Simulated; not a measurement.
In2O3 (R-3c), a vibration from a frozen displacement

All numbers below come from an electronic-structure code, DFT LDA, scalar-relativistic, plane waves, PAW. Cutoff 420 eV, Γ-centred 6×6×6 k-points, Gaussian smearing of 0.05 eV. No spin polarisation. Energies are free energies at this smearing, counted from the undisturbed cell; pressure is positive in compression.

The undisturbed cell (relaxed at this level; this form isn't the usual structure):

```xyz
10
Lattice="2.7309 1.5767 4.7907 -2.7309 1.5767 4.7907 0.0000 -3.1534 4.7907" Properties=species:S:1:pos:R:3 pbc="T T T"
In    0.0000    0.0000    5.1406
In    0.0000    0.0000    2.0455
In    0.0000    0.0000    9.2315
In    0.0000    0.0000   12.3267
O    -1.1168    1.5767    8.3838
O    -0.8071   -1.7555    8.3838
O     1.9238    0.1788    8.3838
O     1.1168   -1.5767    5.9884
O     0.8071    1.7555    5.9884
O    -1.9238   -0.1788    5.9884
```

Atom 1 (In) is moved by x along the Cartesian unit vector (0.000, 0.000, -1.000); the cell and all other atoms stay fixed. The cell's volume is 123.77 Å³; the moved atoms weigh 114.818 u together and the others 440.448 u.

```csv
x (Å),ΔE (meV/cell),total force on the moved atoms along the move (eV/Å),pressure (GPa)
-0.2000,222.39,2.0225,0.1840
-0.1500,130.77,1.6298,0.0052
-0.1000,60.66,1.1623,-0.0948
-0.0500,15.80,0.6193,-0.1027
0.0000,0.00,0.0000,-0.0058
0.0500,17.09,-0.6964,0.2090
0.1000,70.94,-1.4708,0.5538
0.1500,165.48,-2.3241,1.0409
0.1750,229.25,-2.7804,1.3413
0.2000,304.67,-3.2567,1.6815
```

Task: What frequency belongs to this motion?

Result: The force constant is k = −dF/dx = 13.157 eV/Å², from the parabola through x = -0.0500, 0 and 0.0500. In every cell the moved atoms swing against the rest, so the mass is μ = m₁m₂/(m₁ + m₂) = 91.076 u, and ν̃ = 521.5 cm⁻¹ × √(|k|/μ) = 198 cm⁻¹. The pattern needn't be a normal mode: ν̃² is then a weighted mean of the squared nonzero frequencies at the zone centre of this cell, taken without macroscopic field, so it lies between the lowest and the highest of them.

Task: How far does the harmonic law reach?

Result: At x = -0.200 Å, kx²/2 = 263.14 meV against the computed 222.39 meV (-15.5 %): the well softens in this direction at large amplitude.

Time and hardware: 10 of the runs behind this (LDA single point; inputs of 10 atoms) took 24 to 34 s of wall time each (median 26 s), on 2 threads of Intel Xeon at 2.5 GHz (Skylake/Cascade Lake). Launch command: `dft run input.yaml --threads 2 --pin off --max-ram 5120MiB --backend cpu --events-out ev --progress --plain --runs-dir out`. The hosts were shared, so the times are rough. The program was a development build.
